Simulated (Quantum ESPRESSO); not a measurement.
# YN (F-43m) in Quantum ESPRESSO: reference runs

Aim: a first look at YN with PBE, on the cell as given and on a disturbed one.

Everything below comes from runs of Quantum ESPRESSO 7.5. Logs are shortened: lines on timing, memory, paths and dates and some standing lists are left out, and cuts for length are marked.

## (1) The crystal as given

The structure is cubic, space group F-43m (No. 216). Conventional cell: a = 5.296 Å, b = 5.296 Å, c = 5.296 Å, α = 90.00°, β = 90.00°, γ = 90.00°. Y (site symmetry -43m) has 4 N at 2.29 Å as nearest neighbours. Around N (site symmetry -43m) lie 4 Y at 2.29 Å.

The cell comes from a database or a generator and needn't be the stable form of this composition.

## (2) Single point, PBE

File pw.in:

```
&CONTROL
  calculation = 'scf'
  prefix = 'pwscf'
  outdir = './tmp'
  pseudo_dir = './pseudo'
  tprnfor = .true.
  tstress = .true.
  disk_io = 'low'
/
&SYSTEM
  ibrav = 0
  nat = 2
  ntyp = 2
  ecutwfc = 60
  ecutrho = 480
  nbnd = 14
  occupations = 'smearing'
  smearing = 'fd'
  degauss = 0.00367493
/
&ELECTRONS
  conv_thr = 4d-10
  electron_maxstep = 120
  mixing_beta = 0.5
/
ATOMIC_SPECIES
Y     88.9058 Y_pbe_v1.uspp.F.UPF
N     14.0070 N.pbe-n-radius_5.UPF
CELL_PARAMETERS angstrom
   0.0000000000    2.6479930000    2.6479930000
   2.6479930000    0.0000000000    2.6479930000
   2.6479930000    2.6479930000    0.0000000000
ATOMIC_POSITIONS crystal
Y      0.0000000000    0.0000000000    0.0000000000
N      0.2500000000    0.2500000000    0.2500000000
K_POINTS automatic
9 9 9 0 0 0
```

File pp_density.in:

```
&INPUTPP
  prefix = 'pwscf'
  outdir = './tmp'
  filplot = 'density.dat'
  plot_num = 0
/
&PLOT
  nfile = 1
  filepp(1) = 'density.dat'
  iflag = 3
  output_format = 6
  fileout = 'density.cube'
/
```

File pp_potential.in:

```
&INPUTPP
  prefix = 'pwscf'
  outdir = './tmp'
  filplot = 'potential.dat'
  plot_num = 11
/
&PLOT
  nfile = 1
  filepp(1) = 'potential.dat'
  iflag = 3
  output_format = 6
  fileout = 'potential.cube'
/
```

Potentials or basis: SSSP 1.3 efficiency PBE.

Launch:

```sh
OMP_NUM_THREADS=1 pw.x -in pw.in > pw.out
OMP_NUM_THREADS=1 pp.x -in pp_density.in > pp_density.out
OMP_NUM_THREADS=1 pp.x -in pp_potential.in > pp_potential.out
```

pw.out:

```text
This program is part of the open-source Quantum ESPRESSO suite
     for quantum simulation of materials; please cite
[... 9 lines left out ...]
     --------------------
     sticks:   dense  smooth     PW     G-vecs:    dense   smooth      PW
     Sum        1651     835    253                44399    15665    2685

     Using Slab Decomposition

     bravais-lattice index     =            0
     lattice parameter (alat)  =       7.0767  a.u.
     unit-cell volume          =     250.5977 (a.u.)^3
     number of atoms/cell      =            2
     number of atomic types    =            2
     number of electrons       =        16.00
     number of Kohn-Sham states=           14
     kinetic-energy cutoff     =      60.0000  Ry
     charge density cutoff     =     480.0000  Ry
     scf convergence threshold =      4.0E-10
     mixing beta               =       0.5000
     number of iterations used =            8  plain     mixing
     Exchange-correlation= PBE
                           (   1   4   3   4   0   0   0)

     celldm(1)=   7.076699  celldm(2)=   0.000000  celldm(3)=   0.000000
     celldm(4)=   0.000000  celldm(5)=   0.000000  celldm(6)=   0.000000

     crystal axes: (cart. coord. in units of alat)
               a(1) = (   0.000000   0.707107   0.707107 )
               a(2) = (   0.707107   0.000000   0.707107 )
               a(3) = (   0.707107   0.707107   0.000000 )

     reciprocal axes: (cart. coord. in units 2 pi/alat)
               b(1) = ( -0.707107  0.707107  0.707107 )
               b(2) = (  0.707107 -0.707107  0.707107 )
               b(3) = (  0.707107  0.707107 -0.707107 )

     PseudoPot. # 1 for Y  read from file:
     Y_pbe_v1.uspp.F.UPF
     Pseudo is Ultrasoft + core correction, Zval = 11.0
     Generated by new atomic code, or converted to UPF format
     Using radial grid of  885 points,  6 beta functions with:
                l(1) =   0
                l(2) =   0
                l(3) =   1
                l(4) =   1
                l(5) =   2
                l(6) =   2
     Q(r) pseudized with  6 coefficients,  rinner =    1.200   1.200   1.200
                                                       1.200   1.200

     PseudoPot. # 2 for N  read from file:
     N.pbe-n-radius_5.UPF
     Pseudo is Ultrasoft + core correction, Zval =  5.0
     Generated using "atomic" code by A. Dal Corso  v.5.1
     Using radial grid of 1085 points,  4 beta functions with:
                l(1) =   0
                l(2) =   0
                l(3) =   1
                l(4) =   1
     Q(r) pseudized with 0 coefficients

     atomic species   valence    mass     pseudopotential
     Y                11.00    88.90580     Y ( 1.00)
     N                 5.00    14.00700     N ( 1.00)

     24 Sym. Ops. (no inversion) found

   Cartesian axes

     site n.     atom                  positions (alat units)
         1        Y      tau(   1) = (   0.0000000   0.0000000   0.0000000  )
         2        N      tau(   2) = (   0.3535534   0.3535534   0.3535534  )

     number of k points=    35  Fermi-Dirac smearing, width (Ry)=  0.0037
                       cart. coord. in units 2pi/alat
        k(    1) = (   0.0000000   0.0000000   0.0000000), wk =   0.0027435
        k(    2) = (   0.0785674   0.0785674  -0.0785674), wk =   0.0219479
        k(    3) = (   0.1571348   0.1571348  -0.1571348), wk =   0.0219479
        k(    4) = (   0.2357023   0.2357023  -0.2357023), wk =   0.0219479
        k(    5) = (   0.3142697   0.3142697  -0.3142697), wk =   0.0219479
        k(    6) = (   0.1571348   0.0000000  -0.0000000), wk =   0.0164609
[... 27 lines left out ...]
        k(   34) = (  -0.0000000  -0.4714045   0.6285394), wk =   0.0658436
        k(   35) = (  -0.0785674  -0.3928371   0.7071068), wk =   0.0658436

     Dense  grid:    44399 G-vectors     FFT dimensions: (  50,  50,  50)

     Smooth grid:    15665 G-vectors     FFT dimensions: (  36,  36,  36)

     Check: negative core charge=   -0.000003

     Initial potential from superposition of free atoms

     starting charge      15.9955, renormalised to      16.0000

     negative rho (up, down):  4.361E-02 0.000E+00
     Starting wfcs are   17 randomized atomic wfcs

     Self-consistent Calculation

     iteration #  1     ecut=    60.00 Ry     beta= 0.50
     Davidson diagonalization with overlap
     ethr =  1.00E-02,  avg # of iterations =  2.1

     negative rho (up, down):  4.405E-02 0.000E+00

     total energy              =    -107.47463161 Ry
     estimated scf accuracy    <       1.10337295 Ry

     iteration #  2     ecut=    60.00 Ry     beta= 0.50
     Davidson diagonalization with overlap
     ethr =  6.90E-03,  avg # of iterations =  2.0

     negative rho (up, down):  4.364E-02 0.000E+00

     total energy              =    -107.71946318 Ry
     estimated scf accuracy    <       1.01046583 Ry
[... 73 lines left out ...]
     iteration # 11     ecut=    60.00 Ry     beta= 0.50
     Davidson diagonalization with overlap
     ethr =  3.50E-10,  avg # of iterations =  1.8

     negative rho (up, down):  4.392E-02 0.000E+00

     total energy              =    -107.90606455 Ry
     estimated scf accuracy    <          2.9E-09 Ry

     iteration # 12     ecut=    60.00 Ry     beta= 0.50
     Davidson diagonalization with overlap
     ethr =  1.79E-11,  avg # of iterations =  2.1

     negative rho (up, down):  4.393E-02 0.000E+00

     End of self-consistent calculation

          k = 0.0000 0.0000 0.0000 (  1989 PWs)   bands (ev):

   -31.9408 -11.8223 -11.8223 -11.8223  -3.4004   6.8984   6.8984   6.8984
    10.4390  13.8140  13.8140  16.8847  16.8847  16.8847

          k = 0.0786 0.0786-0.0786 (  1977 PWs)   bands (ev):

   -31.9351 -11.9016 -11.8310 -11.8310  -3.2964   6.7054   6.9690   6.9690
    10.9892  13.6301  13.6301  16.6085  17.1351  17.1351

          k = 0.1571 0.1571-0.1571 (  1967 PWs)   bands (ev):

   -31.9206 -12.0939 -11.8528 -11.8528  -3.0545   6.4985   7.1341   7.1341
    12.0781  13.4214  13.4214  16.1122  17.3553  17.3553

          k = 0.2357 0.2357-0.2357 (  1958 PWs)   bands (ev):

   -31.9042 -12.2998 -11.8773 -11.8773  -2.8174   6.5917   7.2913   7.2913
    12.7471  13.5640  13.5640  15.6565  16.9570  16.9570
[... 123 lines left out ...]
   -31.8902 -12.3215 -12.0007 -11.9510  -2.5967   6.1636   7.6760   7.9080
    11.3140  13.4577  14.7371  16.4132  16.7171  17.3290

          k =-0.1571-0.4714 0.6285 (  1966 PWs)   bands (ev):

   -31.8817 -12.3656 -12.0657 -11.9699  -2.4860   6.4776   7.5801   8.0908
    11.1415  13.1146  14.6476  16.3224  16.8486  18.0853

          k =-0.0786-0.3928 0.5500 (  1963 PWs)   bands (ev):

   -31.8798 -12.3579 -12.1110 -11.9630  -2.4602   6.8363   7.3374   8.0812
    11.0449  13.1351  14.3340  16.4772  16.9089  18.3889

          k = 0.0000-0.3143 0.4714 (  1972 PWs)   bands (ev):

   -31.8853 -12.3317 -12.0837 -11.9345  -2.5321   6.8250   7.2061   7.8737
    11.5829  12.9752  14.3331  16.4689  17.0802  17.6743

          k =-0.0786-0.5500 0.7071 (  1974 PWs)   bands (ev):

   -31.8775 -12.4108 -12.0436 -12.0047  -2.4358   6.1281   8.0223   8.3238
    10.7498  13.2497  14.9752  15.9509  16.5611  19.1125

          k =-0.0000-0.4714 0.6285 (  1950 PWs)   bands (ev):

   -31.8763 -12.3814 -12.1037 -11.9977  -2.4137   6.4509   7.7707   8.3262
    10.6519  13.0967  14.6579  16.1231  16.9250  19.8622

          k =-0.0786-0.3928 0.7071 (  1954 PWs)   bands (ev):

   -31.8769 -12.3561 -12.1172 -12.0026  -2.4177   6.7416   7.3984   8.3373
    10.7321  12.8935  14.7968  16.0846  17.1217  19.4199

     the Fermi energy is     9.5456 ev

!    total energy              =    -107.90606455 Ry
     estimated scf accuracy    <          1.6E-10 Ry
     smearing contrib. (-TS)   =      -0.00000000 Ry
     internal energy E=F+TS    =    -107.90606455 Ry

     The total energy is F=E-TS. E is the sum of the following terms:
     one-electron contribution =     -23.20293162 Ry
     hartree contribution      =      18.47304891 Ry
     xc contribution           =     -27.47618056 Ry
     ewald contribution        =     -75.70000129 Ry

     convergence has been achieved in  12 iterations

     negative rho (up, down):  4.393E-02 0.000E+00

     Forces acting on atoms (cartesian axes, Ry/au):

     atom    1 type  1   force =     0.00000000   -0.00000000    0.00000000
     atom    2 type  2   force =     0.00000000    0.00000000   -0.00000000

     Total force =     0.000000     Total SCF correction =     0.000000

     Computing stress (Cartesian axis) and pressure

     negative rho (up, down):  4.393E-02 0.000E+00
          total   stress  (Ry/bohr**3)                   (kbar)     P=      -13.27
  -0.00009022  -0.00000000  -0.00000000          -13.27       -0.00       -0.00
  -0.00000000  -0.00009022  -0.00000000           -0.00      -13.27       -0.00
  -0.00000000  -0.00000000  -0.00009022           -0.00       -0.00      -13.27

=------------------------------------------------------------------------------=
   JOB DONE.
=------------------------------------------------------------------------------=
```

pp_potential.out:

```text
This program is part of the open-source Quantum ESPRESSO suite
     for quantum simulation of materials; please cite
         "P. Giannozzi et al., J. Phys.:Condens. Matter 21 395502 (2009);
         "P. Giannozzi et al., J. Phys.:Condens. Matter 29 465901 (2017);
         "P. Giannozzi et al., J. Chem. Phys. 152 154105 (2020);
     in publications or presentations arising from this work. More details at

     IMPORTANT: XC functional enforced from input :
     Exchange-correlation= PBE
                           (   1   4   3   4   0   0   0)
     Any further DFT definition will be discarded
     Please, verify this is what you really want

     G-vector sticks info
     --------------------
     sticks:   dense  smooth     PW     G-vecs:    dense   smooth      PW
     Sum        1651     835    253                44399    15665    2685

     Using Slab Decomposition

     Check: negative core charge=   -0.000003

     negative rho (up, down):  4.393E-02 0.000E+00

     Calling punch_plot, plot_num =  11
     Writing data to file  potential.dat
     Reading data from file  potential.dat

     Writing data to be plotted to file potential.cube
     Plot Type: 3D                     Output format: Gaussian cube

=------------------------------------------------------------------------------=
   JOB DONE.
=------------------------------------------------------------------------------=
```

It took 30 s on 1 thread of Intel Xeon Platinum 8259CL at 2.50GHz (Skylake/Cascade Lake), shared host; peak memory 0.22 GiB.

Results:

```
Free energy            : -1468.1368 eV
Pressure               : -1.3 GPa
Band gap on the k mesh : 2.10 eV, indirect (least direct gap 2.33 eV)
```

Caveat: an odd mesh through Γ misses points on the zone boundary, where band edges often lie. As with any semilocal functional, this PBE gap is likely too small.

## (3) Single point, PBE (atoms moved at random, drawn with an rms of 0.05 Å)

pw.in, as its differences from that of step 2:

```diff
@@ -7,3 +7,3 @@
   tstress = .true.
-  disk_io = 'low'
+  disk_io = 'nowf'
 /
@@ -33,4 +33,4 @@
 ATOMIC_POSITIONS crystal
-Y      0.0000000000    0.0000000000    0.0000000000
-N      0.2500000000    0.2500000000    0.2500000000
+Y      0.0064190000    0.0050590000   -0.0087160000
+N      0.2498020000    0.2579250000    0.2460230000
 K_POINTS automatic
```

Potentials or basis: SSSP 1.3 efficiency PBE.

Launch:

```sh
OMP_NUM_THREADS=1 pw.x -in pw.in > pw.out
```

pw.out:

```text
This program is part of the open-source Quantum ESPRESSO suite
     for quantum simulation of materials; please cite
[... 6 lines left out ...]
     --------------------
     sticks:   dense  smooth     PW     G-vecs:    dense   smooth      PW
     Sum        1651     835    253                44399    15665    2685

     Using Slab Decomposition

     bravais-lattice index     =            0
     lattice parameter (alat)  =       7.0767  a.u.
     unit-cell volume          =     250.5977 (a.u.)^3
     number of atoms/cell      =            2
     number of atomic types    =            2
     number of electrons       =        16.00
     number of Kohn-Sham states=           14
     kinetic-energy cutoff     =      60.0000  Ry
     charge density cutoff     =     480.0000  Ry
     scf convergence threshold =      4.0E-10
     mixing beta               =       0.5000
     number of iterations used =            8  plain     mixing
     Exchange-correlation= PBE
                           (   1   4   3   4   0   0   0)

     celldm(1)=   7.076699  celldm(2)=   0.000000  celldm(3)=   0.000000
     celldm(4)=   0.000000  celldm(5)=   0.000000  celldm(6)=   0.000000

     crystal axes: (cart. coord. in units of alat)
               a(1) = (   0.000000   0.707107   0.707107 )
               a(2) = (   0.707107   0.000000   0.707107 )
               a(3) = (   0.707107   0.707107   0.000000 )

     reciprocal axes: (cart. coord. in units 2 pi/alat)
               b(1) = ( -0.707107  0.707107  0.707107 )
               b(2) = (  0.707107 -0.707107  0.707107 )
               b(3) = (  0.707107  0.707107 -0.707107 )

     PseudoPot. # 1 for Y  read from file:
     Y_pbe_v1.uspp.F.UPF
     Pseudo is Ultrasoft + core correction, Zval = 11.0
     Generated by new atomic code, or converted to UPF format
     Using radial grid of  885 points,  6 beta functions with:
                l(1) =   0
                l(2) =   0
                l(3) =   1
                l(4) =   1
                l(5) =   2
                l(6) =   2
     Q(r) pseudized with  6 coefficients,  rinner =    1.200   1.200   1.200
                                                       1.200   1.200

     PseudoPot. # 2 for N  read from file:
     N.pbe-n-radius_5.UPF
     Pseudo is Ultrasoft + core correction, Zval =  5.0
     Generated using "atomic" code by A. Dal Corso  v.5.1
     Using radial grid of 1085 points,  4 beta functions with:
                l(1) =   0
                l(2) =   0
                l(3) =   1
                l(4) =   1
     Q(r) pseudized with 0 coefficients

     atomic species   valence    mass     pseudopotential
     Y                11.00    88.90580     Y ( 1.00)
     N                 5.00    14.00700     N ( 1.00)

     No symmetry found

   Cartesian axes

     site n.     atom                  positions (alat units)
         1        Y      tau(   1) = (  -0.0025859  -0.0016242   0.0081162  )
         2        N      tau(   2) = (   0.3563450   0.3506012   0.3590172  )

     number of k points=   365  Fermi-Dirac smearing, width (Ry)=  0.0037

     Number of k-points >= 100: set verbosity='high' to print them.

     Dense  grid:    44399 G-vectors     FFT dimensions: (  50,  50,  50)

     Smooth grid:    15665 G-vectors     FFT dimensions: (  36,  36,  36)

     Check: negative core charge=   -0.000003

     Initial potential from superposition of free atoms

     starting charge      15.9955, renormalised to      16.0000

     negative rho (up, down):  4.328E-02 0.000E+00
     Starting wfcs are   17 randomized atomic wfcs

     Self-consistent Calculation

     iteration #  1     ecut=    60.00 Ry     beta= 0.50
     Davidson diagonalization with overlap
     ethr =  1.00E-02,  avg # of iterations =  2.1

     negative rho (up, down):  4.370E-02 0.000E+00

     total energy              =    -107.47432333 Ry
     estimated scf accuracy    <       1.10373814 Ry

     iteration #  2     ecut=    60.00 Ry     beta= 0.50
     Davidson diagonalization with overlap
     ethr =  6.90E-03,  avg # of iterations =  2.0

     negative rho (up, down):  4.330E-02 0.000E+00

     total energy              =    -107.71856156 Ry
     estimated scf accuracy    <       1.01185455 Ry

     iteration #  3     ecut=    60.00 Ry     beta= 0.50
     Davidson diagonalization with overlap
     ethr =  6.32E-03,  avg # of iterations =  1.0

     negative rho (up, down):  4.347E-02 0.000E+00

     total energy              =    -107.90297915 Ry
     estimated scf accuracy    <       0.01483266 Ry

     iteration #  4     ecut=    60.00 Ry     beta= 0.50
     Davidson diagonalization with overlap
     ethr =  9.27E-05,  avg # of iterations =  3.5
[... 55 lines left out ...]
     negative rho (up, down):  4.358E-02 0.000E+00

     total energy              =    -107.90591540 Ry
     estimated scf accuracy    <       0.00000003 Ry

     iteration # 11     ecut=    60.00 Ry     beta= 0.50
     Davidson diagonalization with overlap
     ethr =  1.85E-10,  avg # of iterations =  1.7

     negative rho (up, down):  4.358E-02 0.000E+00

     total energy              =    -107.90591541 Ry
     estimated scf accuracy    <          6.8E-10 Ry

     iteration # 12     ecut=    60.00 Ry     beta= 0.50
     Davidson diagonalization with overlap
     ethr =  4.27E-12,  avg # of iterations =  3.0

     negative rho (up, down):  4.358E-02 0.000E+00

     End of self-consistent calculation

     Number of k-points >= 100: set verbosity='high' to print the bands.

     the Fermi energy is     9.5521 ev

!    total energy              =    -107.90591541 Ry
     estimated scf accuracy    <          4.2E-12 Ry
     smearing contrib. (-TS)   =      -0.00000000 Ry
     internal energy E=F+TS    =    -107.90591541 Ry

     The total energy is F=E-TS. E is the sum of the following terms:
     one-electron contribution =     -23.20611673 Ry
     hartree contribution      =      18.47486601 Ry
     xc contribution           =     -27.47637723 Ry
     ewald contribution        =     -75.69828746 Ry

     convergence has been achieved in  12 iterations

     negative rho (up, down):  4.358E-02 0.000E+00

     Forces acting on atoms (cartesian axes, Ry/au):

     atom    1 type  1   force =     0.00603335   -0.00132573   -0.00291080
     atom    2 type  2   force =    -0.00603335    0.00132573    0.00291080

     Total force =     0.009657     Total SCF correction =     0.000000

     Computing stress (Cartesian axis) and pressure

     negative rho (up, down):  4.358E-02 0.000E+00
          total   stress  (Ry/bohr**3)                   (kbar)     P=      -13.02
  -0.00008932   0.00001635   0.00000768          -13.14        2.41        1.13
   0.00001635  -0.00008799  -0.00003367            2.41      -12.94       -4.95
   0.00000768  -0.00003367  -0.00008825            1.13       -4.95      -12.98

=------------------------------------------------------------------------------=
   JOB DONE.
=------------------------------------------------------------------------------=
```

Wall time 3.2 min (1 thread of Intel Xeon Platinum 8259CL at 2.50GHz (Skylake/Cascade Lake), shared host); peak memory 0.35 GiB.

Results:

| Quantity | Value |
| --- | --- |
| Free energy | -1468.1348 eV |
| Pressure | -1.3 GPa |
| Largest force | 0.176 eV/Å |
| Band gap on the k mesh | 2.10 eV, indirect (least direct gap 2.31 eV) |

Forces in eV/Å, atoms in the order of the input:
```
Y    0.155 -0.034 -0.075
N   -0.155  0.034  0.075
```

Caveat: an odd mesh through Γ misses points on the zone boundary, where band edges often lie.
